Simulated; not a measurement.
# CrN (F-43m): notebook

The runs below take CrN through single point, equation of state, with LDA.

Everything below comes from runs of the program. Logs are shortened: lines on timing, memory, paths and dates and some standing lists are left out, and cuts for length are marked.

## 1. The structure

Symmetry: F-43m, No. 216, cubic system. Conventional cell: a = 4.400 Å, b = 4.400 Å, c = 4.400 Å, α = 90.00°, β = 90.00°, γ = 90.00°. Around Cr (site symmetry -43m) lie 4 N at 1.91 Å. N (site symmetry -43m) is surrounded by 4 Cr at 1.91 Å.

The cell comes from a database or a generator and needn't be the stable form of this composition.

## 2. Single point, LDA, collinear spin, ferromagnetic start, 10.01 Å³/atom (volume scaled by 0.94)

Input file input.yaml:

```yaml
crystal:
  lattice:
    - [0.0, 2.1549505535, 2.1549505535]
    - [2.1549505535, 0.0, 2.1549505535]
    - [2.1549505535, 2.1549505535, 0.0]
  atoms:
    - { symbol: Cr, position: [0.75, 0.75, 0.75], spin: 3.0 }
    - { symbol: "N", position: [0.0, 0.0, 0.0] }
hamiltonian:
  xc: lda
  pseudopotentials: { kind: paw }
magnetization:
  spin_polarized: true
kpoints:
  mp_grid: { grid: [10, 10, 10] }
scf:
  occupations: { method: fermi_dirac, width: 0.05 }
output:
  forces: true
  stress: true
  eigenvalues: true
  write_density: true
  write_potential: true
  elf: true
  volumetric_format: npy
```

Potentials or basis: built-in PAW.

Launch:

```console
$ dft run input.yaml --threads 2 --pin off --max-ram 5632MiB --backend cpu --events-out ev --progress --plain --runs-dir out
```

What it wrote:

```text
Warning: RAYON_NUM_THREADS=2 ignored (pool sized by the plan → 2); use --threads N
Engine: dft, x86_64-unknown-linux-gnu
Pseudopotentials: kind: paw
Pseudopotential: Cr, paw, valence charge 14, recommended cutoff 420 eV (normal), Cr.paw
Pseudopotential: N, paw, valence charge 5, recommended cutoff 420 eV (normal), N.paw
Functional definition: SPW92
  exchange = slater_x
  correlation = pw_c
Crystal: 2 atoms, lattice volume = 20.014 Å³
Basis set: ecut = 420 eV, 387 PW (Γ)
Bands: 15, of which v1, the nominal top of the filled ones, is band 10 counted from 1 (9 counted from 0)
Symmetry: 24 space group operations
Space group: F-43m (ITA 216), of the structure as read, at distance tolerance 2.7e-5 Å
Magnetic group: BNS 216.74 (UNI 1576), of the structure as read, at distance tolerance 2.7e-5 Å
k-points: 47 of 1000 (time reversal used)
Non-local potential: Cr, projectors of the file, l = 0: 3, l = 1: 2, l = 2: 3, l = 3: 1
Non-local potential: N, projectors of the file, l = 0: 2, l = 1: 2, l = 2: 1
PAW form: soft (Blöchl's): semilocal exchange-correlation on the pseudo side does not see the compensation charge
PAW frozen core: Cr, regenerated for the run's functional, and the local potential with it (the file was generated under x = pbe(κ = 0.804, μ = 0.2195149727645171), c = pbe(β = 0.06672455060314922))
PAW frozen core: N, regenerated for the run's functional, and the local potential with it (the file was generated under x = pbe(κ = 0.804, μ = 0.2195149727645171), c = pbe(β = 0.06672455060314922))
PAW one-centre angular grid: Cr, 590 points (default); XC on 64 Gauss nodes
PAW one-centre angular grid: N, 110 points (default); XC on 64 Gauss nodes
Initial density: superposition of atomic densities (chi_scale 0.1, normalization cell, long waves kept (reshape's long-wave potential 0.00 eV rms))
Starting moments: Σ|m| = 3 μB on 1 of 2 sites
Initial wavefunctions: pseudopotential atomic-orbital guess
Functional: x = slater, c = lda
SCF iter   1: F=—  HF=-3700.457005 eV  |F-HF|=—  |Δ(HF+E_count)|=         —  Δρ=1.63e-1 (↑1.63e-1 ↓6.80e-2)  dr2=5.84e0  dr2_m=1.57e0  M=1.331 μB ∫|m|=1.380 μB  β_m=0.30  ethr=3.10e-3  ⟨swp⟩=3.7  Hψ=6147  notcnv=0
Mixer restart at iter 1: flushing history
preconditioner: auto → none  [metal: Δε(μ)=0.032 eV  Ē_g=11.901 eV  σ=0.050 eV  W_gap=0.16  n_scr=8 (ndim 8)  ℏωp=27.5 eV  f_vac=0.000  D(μ)=1.99/eV (n_scr^D=26)  sad-step TF]
SCF iter   2: F=—  HF=-3698.567655 eV  |F-HF|=—  |Δ(HF+E_count)|=    1.89e0  Δρ=7.62e-2 (↑7.62e-2 ↓4.03e-2)  dr2=1.17e0  dr2_m=4.33e-1  M=1.496 μB ∫|m|=1.581 μB  β_m=0.42  ethr=3.10e-3  ⟨swp⟩=3.0  Hψ=3436  notcnv=0  defer=44
SCF iter   3: F=—  HF=-3697.954919 eV  |F-HF|=—  |Δ(HF+E_count)|=   6.13e-1  Δρ=2.11e-2 (↑2.02e-2 ↓2.11e-2)  dr2=3.50e-2  dr2_m=5.42e-2  M=1.482 μB ∫|m|=1.611 μB  β_m=0.66  ethr=3.10e-3  ⟨swp⟩=2.0  Hψ=2528  notcnv=0  defer=46
SCF iter   4: F=—  HF=-3698.042732 eV  |F-HF|=—  |Δ(HF+E_count)|=   8.78e-2  Δρ=1.41e-2 (↑1.41e-2 ↓8.05e-3)  dr2=5.37e-2  dr2_m=1.12e-2  M=1.336 μB ∫|m|=1.482 μB  β_m=0.63  ethr=1.84e-4  ⟨swp⟩=2.5  Hψ=3146  notcnv=0  defer=44
SCF iter   5: F=—  HF=-3698.024680 eV  |F-HF|=—  |Δ(HF+E_count)|=         —  Δρ=4.10e-3 (↑3.66e-3 ↓4.10e-3)  dr2=3.96e-4  dr2_m=2.67e-3  M=1.313 μB ∫|m|=1.469 μB  β_m=0.63  ethr=1.84e-4  ⟨swp⟩=2.2  Hψ=2524  notcnv=0  defer=45
Mixer restart at iter 5: flushing history
SCF iter   6: F=—  HF=-3698.028432 eV  |F-HF|=—  |Δ(HF+E_count)|=   3.75e-3  Δρ=3.29e-3 (↑2.21e-3 ↓3.29e-3)  dr2=4.03e-4  dr2_m=1.35e-3  M=1.295 μB ∫|m|=1.451 μB  β_m=0.59  ethr=2.09e-6  ⟨swp⟩=2.1  Hψ=2363  notcnv=0  defer=39
SCF iter   7: F=—  HF=-3698.030577 eV  |F-HF|=—  |Δ(HF+E_count)|=   2.14e-3  Δρ=3.76e-3 (↑3.76e-3 ↓8.43e-4)  dr2=1.94e-3  dr2_m=8.20e-4  M=1.257 μB ∫|m|=1.410 μB  β_m=0.56  ethr=2.09e-6  ⟨swp⟩=2.0  Hψ=2779  notcnv=0  defer=40
SCF iter   8: F=—  HF=-3698.029419 eV  |F-HF|=—  |Δ(HF+E_count)|=   1.16e-3  Δρ=8.09e-4 (↑8.09e-4 ↓2.22e-4)  dr2=1.88e-4  dr2_m=1.75e-5  M=1.250 μB ∫|m|=1.403 μB  β_m=0.78  ethr=2.09e-6  ⟨swp⟩=2.0  Hψ=2349  notcnv=0  defer=39
SCF iter   9: F=—  HF=-3698.029901 eV  |F-HF|=—  |Δ(HF+E_count)|=   4.83e-4  Δρ=1.73e-4 (↑1.73e-4 ↓5.94e-5)  dr2=8.42e-6  dr2_m=1.12e-6  M=1.259 μB ∫|m|=1.412 μB  β_m=0.76  ethr=9.87e-7  ⟨swp⟩=2.0  Hψ=1931  notcnv=0  defer=40
SCF iter  10: F=—  HF=-3698.029905 eV  |F-HF|=—  |Δ(HF+E_count)|=   3.78e-6  Δρ=6.48e-5 (↑6.27e-5 ↓6.48e-5)  dr2=3.42e-7  dr2_m=6.30e-7  M=1.259 μB ∫|m|=1.413 μB  β_m=0.72  ethr=4.43e-8  ⟨swp⟩=2.0  Hψ=1938  notcnv=0  defer=40
SCF iter  11: F=—  HF=-3698.029905 eV  |F-HF|=—  |Δ(HF+E_count)|=   9.40e-8  Δρ=1.05e-5 (↑8.48e-6 ↓1.05e-5)  dr2=6.55e-8  dr2_m=2.86e-9  M=1.259 μB ∫|m|=1.412 μB  β_m=0.80  ethr=1.80e-9  ⟨swp⟩=2.0  Hψ=1908  notcnv=0  defer=40
SCF iter  12: F=-3698.029905 eV  HF=-3698.029905 eV  |F-HF|=5.16e-9  |Δ(HF+E_count)|=   5.31e-8  Δρ=3.57e-6 (↑2.14e-6 ↓3.57e-6)  dr2=5.64e-9  dr2_m=3.99e-10  M=1.259 μB ∫|m|=1.412 μB  ethr=3.45e-10  ⟨swp⟩=6.3  Hψ=7160  notcnv=0
SCF 1 converged in 12 iterations: F = -3698.029905 eV  dr2 = 5.64e-9
SCF converged after 12 iterations
Magnetization: 1.2589 μB (10.1294 up, 8.8706 down)
Absolute magnetization: 1.4121 μB (∫|ρ↑−ρ↓|, with the PAW one-centre terms)
Spin contamination: 0.0177 ħ² per cell (⟨S²⟩ above its minimum at these occupations)
Per-site moments (μB) at R_I (Å): [(1.0675549457890283, 0.7698247933325141), (-0.06606934547728197, 0.7698247933325141)]
Free energy (F): -3698.029905 eV
Harris-Foulkes:  -3698.029905 eV  (|F-HF|=5.16e-9)
Internal energy: -3698.014784 eV  (E = F + TS)
E sigma→0 (E₀):  -3698.022344 eV
Entropy (-TS):   -0.015122 eV (-7.561 meV/atom)
Fermi energy:    14.502833 eV
--- Per-component energies (eV) ---
  E_band       = -194.000206
  E_kinetic    = 473.773251
  E_local      = -1647.672298  (includes V_loc(G=0)·N_el)
  E_nonlocal   = 131.824161
  E_hartree    = 681.061400
  E_xc         = -197.613220
  E_vxc        = -253.197742  (∫ρ·V_xc dr)
  E_paw        = -1259.608485  (= ΣΔE_a)
  E_vpaw       = -260.853311  (= ΣTr[D̂ρ^β])
  E_aug_tail   = 0.000393  (compensation charges beyond the density's cutoff)
  E_ewald      = -1880.225155
  E_core_change = 0.445169  (= ΣΔE_core)
  E_smearing   = -0.015122  (= −TS)
  E_closure    = 0.000000  (closes the sum)
  Σ components = -3698.029905   (vs F -3698.029905, Δ=0.00e0)
--- Forces (eV/Å), atoms counted from 1 ---
  atom   1  Cr     0.00000000    -0.00000000     0.00000000
  atom   2  N     -0.00000000     0.00000000     0.00000000
  max |Σ_I F_I| component: 1.85e-16 eV/Å
--- Stress (GPa, compression-positive) ---
       -7.958074      -0.000000       0.000000
       -0.000000      -7.958074      -0.000000
        0.000000      -0.000000      -7.958074
  P = ⅓ Tr σ = -7.9581 GPa (-79.581 kbar)
--- Band table (eV; the first three rows and the last of 94) ---
  k-point 0 ↑: bands = ["-57.6210", "-29.2539", "-29.2539", "-29.2539", "-2.2811", "8.4784", "8.4784", "8.4784", "13.4659", "13.4659", "17.4178", "18.9658", "18.9658", "18.9658", "30.1120"]
  k-point 1 ↑: bands = ["-57.6186", "-29.2743", "-29.2568", "-29.2568", "-2.1470", "8.3090", "8.5472", "8.5472", "13.4236", "13.4236", "17.7452", "18.7482", "18.8810", "18.8810", "28.8728"]
  k-point 2 ↑: bands = ["-57.6123", "-29.3273", "-29.2645", "-29.2645", "-1.7902", "7.9627", "8.7146", "8.7146", "13.3749", "13.3749", "17.3243", "18.5991", "18.5991", "19.4081", "26.8106"]
  k-point 46 ↓: bands = ["-56.2583", "-28.1458", "-28.0842", "-28.0462", "-0.3666", "7.9422", "9.6147", "10.4637", "12.7256", "14.5621", "15.8280", "16.5143", "17.6728", "24.2869", "26.5883"]
```

Run time: 5 s. Hardware: 2 threads of Intel Xeon at 2.70GHz, shared host; peak memory 0.34 GiB.

Results:

| Property | Result |
| --- | --- |
| Free energy | -3698.0299 eV |
| Pressure | -8.0 GPa |
| Band gap on the k mesh | none (metal or under the smearing width) |
| Net moment | 1.26 μB per cell |
| Absolute moment | 1.41 μB per cell |
| Site moments | Cr +1.07; N -0.07 μB |

Caveat: the pressure holds a Pulay correction of +0.7 GPa for the finite cutoff; a cell with one magnetic atom can't hold antiferromagnetic order, which such compounds often take; the PAW data sets come from PBE, with cores solved anew for the run's functional, which leaves a small shift of forces and pressure.

## 3. Single point, LDA, collinear spin, ferromagnetic start, 10.22 Å³/atom (volume scaled by 0.96)

input.yaml, as its differences from that of step 2:

```diff
@@ -2,5 +2,5 @@
   lattice:
-    - [0.0, 2.1549505535, 2.1549505535]
-    - [2.1549505535, 0.0, 2.1549505535]
-    - [2.1549505535, 2.1549505535, 0.0]
+    - [0.0, 2.1701267616, 2.1701267616]
+    - [2.1701267616, 0.0, 2.1701267616]
+    - [2.1701267616, 2.1701267616, 0.0]
   atoms:
@@ -21,5 +21 @@
   eigenvalues: true
-  write_density: true
-  write_potential: true
-  elf: true
-  volumetric_format: npy
```

Potentials or basis: built-in PAW.

Launch:

```console
$ dft run input.yaml --threads 2 --pin off --max-ram 5632MiB --backend cpu --events-out ev --progress --plain --runs-dir out
```

It took 3.8 s on 2 threads of Intel Xeon at 2.70GHz, shared host; peak memory 0.34 GiB.

The run converged. Its results:

```
Free energy            : -3698.0039 eV
Pressure               : -11.6 GPa
Band gap on the k mesh : none (metal or under the smearing width)
Net moment             : 1.42 μB per cell
Absolute moment        : 1.58 μB per cell
Site moments           : Cr +1.20; N -0.07 μB
```

Caveat: the pressure holds a Pulay correction of +0.7 GPa for the finite cutoff; a cell with one magnetic atom can't hold antiferromagnetic order, which such compounds often take; the PAW data sets come from PBE, with cores solved anew for the run's functional, which leaves a small shift of forces and pressure.

## 4. Single point, LDA, collinear spin, ferromagnetic start, 10.43 Å³/atom (volume scaled by 0.98)

input.yaml, as its differences from that of step 3:

```diff
@@ -2,5 +2,5 @@
   lattice:
-    - [0.0, 2.1701267616, 2.1701267616]
-    - [2.1701267616, 0.0, 2.1701267616]
-    - [2.1701267616, 2.1701267616, 0.0]
+    - [0.0, 2.185093626, 2.185093626]
+    - [2.185093626, 0.0, 2.185093626]
+    - [2.185093626, 2.185093626, 0.0]
   atoms:
```

Launch:

```console
$ dft run input.yaml --threads 2 --pin off --max-ram 5632MiB --backend cpu --events-out ev --progress --plain --runs-dir out
```

Wall time 3.7 s (2 threads of Intel Xeon at 2.70GHz, shared host); peak memory 0.34 GiB.

It converged, with:

- Free energy: -3697.9690 eV
- Pressure: -14.7 GPa
- Band gap on the k mesh: none (metal or under the smearing width)
- Net moment: 1.57 μB per cell
- Absolute moment: 1.74 μB per cell
- Site moments: Cr +1.32; N -0.08 μB

Caveat: the pressure holds a Pulay correction of +0.7 GPa for the finite cutoff; a cell with one magnetic atom can't hold antiferromagnetic order, which such compounds often take; the PAW data sets come from PBE, with cores solved anew for the run's functional, which leaves a small shift of forces and pressure.

## 5. Single point, LDA, collinear spin, ferromagnetic start, 10.65 Å³/atom

input.yaml, as its differences from that of step 4:

```diff
@@ -2,5 +2,5 @@
   lattice:
-    - [0.0, 2.185093626, 2.185093626]
-    - [2.185093626, 0.0, 2.185093626]
-    - [2.185093626, 2.185093626, 0.0]
+    - [0.0, 2.19985822, 2.19985822]
+    - [2.19985822, 0.0, 2.19985822]
+    - [2.19985822, 2.19985822, 0.0]
   atoms:
```

Launch:

```console
$ dft run input.yaml --threads 2 --pin off --max-ram 5632MiB --backend cpu --events-out ev --progress --plain --runs-dir out
```

Run time: 3.9 s. Hardware: 2 threads of Intel Xeon at 2.70GHz, shared host; peak memory 0.34 GiB.

Results (log left out):

* Free energy: -3697.9254 eV
* Pressure: -18.0 GPa
* Band gap on the k mesh: none (metal or under the smearing width)
* Net moment: 1.67 μB per cell
* Absolute moment: 1.85 μB per cell
* Site moments: Cr +1.41; N -0.08 μB

Caveat: the pressure holds a Pulay correction of +0.7 GPa for the finite cutoff; a cell with one magnetic atom can't hold antiferromagnetic order, which such compounds often take; the PAW data sets come from PBE, with cores solved anew for the run's functional, which leaves a small shift of forces and pressure.

## 6. Single point, LDA, collinear spin, ferromagnetic start, 10.86 Å³/atom (volume scaled by 1.02)

input.yaml, as its differences from that of step 5:

```diff
@@ -2,5 +2,5 @@
   lattice:
-    - [0.0, 2.19985822, 2.19985822]
-    - [2.19985822, 0.0, 2.19985822]
-    - [2.19985822, 2.19985822, 0.0]
+    - [0.0, 2.2144272421, 2.2144272421]
+    - [2.2144272421, 0.0, 2.2144272421]
+    - [2.2144272421, 2.2144272421, 0.0]
   atoms:
```

Potentials or basis: built-in PAW.

Launch:

```console
$ dft run input.yaml --threads 2 --pin off --max-ram 5632MiB --backend cpu --events-out ev --progress --plain --runs-dir out
```

Run time: 4 s. Hardware: 2 threads of Intel Xeon at 2.70GHz, shared host; peak memory 0.34 GiB.

Results (log left out):

```yaml
Free_energy: -3697.8740 eV
Pressure: -20.7 GPa
Band_gap_on_the_k_mesh: none (metal or under the smearing width)
Net_moment: 1.78 μB per cell
Absolute_moment: 1.97 μB per cell
Site_moments: Cr +1.50; N -0.09 μB
```

Caveat: the pressure holds a Pulay correction of +0.6 GPa for the finite cutoff; a cell with one magnetic atom can't hold antiferromagnetic order, which such compounds often take; the PAW data sets come from PBE, with cores solved anew for the run's functional, which leaves a small shift of forces and pressure.

## 7. Single point, LDA, collinear spin, ferromagnetic start, 11.07 Å³/atom (volume scaled by 1.04)

input.yaml, as its differences from that of step 6:

```diff
@@ -2,5 +2,5 @@
   lattice:
-    - [0.0, 2.2144272421, 2.2144272421]
-    - [2.2144272421, 0.0, 2.2144272421]
-    - [2.2144272421, 2.2144272421, 0.0]
+    - [0.0, 2.2288070427, 2.2288070427]
+    - [2.2288070427, 0.0, 2.2288070427]
+    - [2.2288070427, 2.2288070427, 0.0]
   atoms:
```

Launch:

```console
$ dft run input.yaml --threads 2 --pin off --max-ram 5632MiB --backend cpu --events-out ev --progress --plain --runs-dir out
```

Run time: 4 s. Hardware: 2 threads of Intel Xeon at 2.70GHz, shared host; peak memory 0.34 GiB.

Results (log left out):

| Property | Result |
| --- | --- |
| Free energy | -3697.8156 eV |
| Pressure | -23.3 GPa |
| Band gap on the k mesh | none (metal or under the smearing width) |
| Net moment | 1.86 μB per cell |
| Absolute moment | 2.06 μB per cell |
| Site moments | Cr +1.57; N -0.09 μB |

Caveat: the pressure holds a Pulay correction of +0.6 GPa for the finite cutoff; a cell with one magnetic atom can't hold antiferromagnetic order, which such compounds often take; the PAW data sets come from PBE, with cores solved anew for the run's functional, which leaves a small shift of forces and pressure.

## 8. Single point, LDA, collinear spin, ferromagnetic start, 11.28 Å³/atom (volume scaled by 1.06)

input.yaml, as its differences from that of step 7:

```diff
@@ -2,5 +2,5 @@
   lattice:
-    - [0.0, 2.2288070427, 2.2288070427]
-    - [2.2288070427, 0.0, 2.2288070427]
-    - [2.2288070427, 2.2288070427, 0.0]
+    - [0.0, 2.2430036486, 2.2430036486]
+    - [2.2430036486, 0.0, 2.2430036486]
+    - [2.2430036486, 2.2430036486, 0.0]
   atoms:
```

Launch:

```console
$ dft run input.yaml --threads 2 --pin off --max-ram 5632MiB --backend cpu --events-out ev --progress --plain --runs-dir out
```

Run time: 3.9 s. Hardware: 2 threads of Intel Xeon at 2.70GHz, shared host; peak memory 0.34 GiB.

Results (log left out):

| Item | Value |
| --- | --- |
| Free energy | -3697.7501 eV |
| Pressure | -25.9 GPa |
| Band gap on the k mesh | none (metal or under the smearing width) |
| Net moment | 1.91 μB per cell |
| Absolute moment | 2.12 μB per cell |
| Site moments | Cr +1.62; N -0.10 μB |

Caveat: the pressure holds a Pulay correction of +0.6 GPa for the finite cutoff; a cell with one magnetic atom can't hold antiferromagnetic order, which such compounds often take; the PAW data sets come from PBE, with cores solved anew for the run's functional, which leaves a small shift of forces and pressure.

## 9. Equation of state, LDA, collinear spin, ferromagnetic start

Potentials or basis: built-in PAW.

This step only gathers the single runs of the series.

What came out:

- Equilibrium volume: 9.58 Å³/atom (rough: see the caveat)
- Bulk modulus: 189 GPa (rough)

Energy against volume, from the lowest point:
| volume (Å³/atom) | energy (meV/atom) |
| --- | --- |
| 10.007 | 0.00 |
| 10.220 | 12.99 |
| 10.433 | 30.46 |
| 10.646 | 52.23 |
| 10.859 | 77.94 |
| 11.072 | 107.15 |
| 11.285 | 139.93 |

Caveat: the fit is doubtful: noisy points or a state that changes with volume; the minimum lies near or beyond the end of the volumes run.
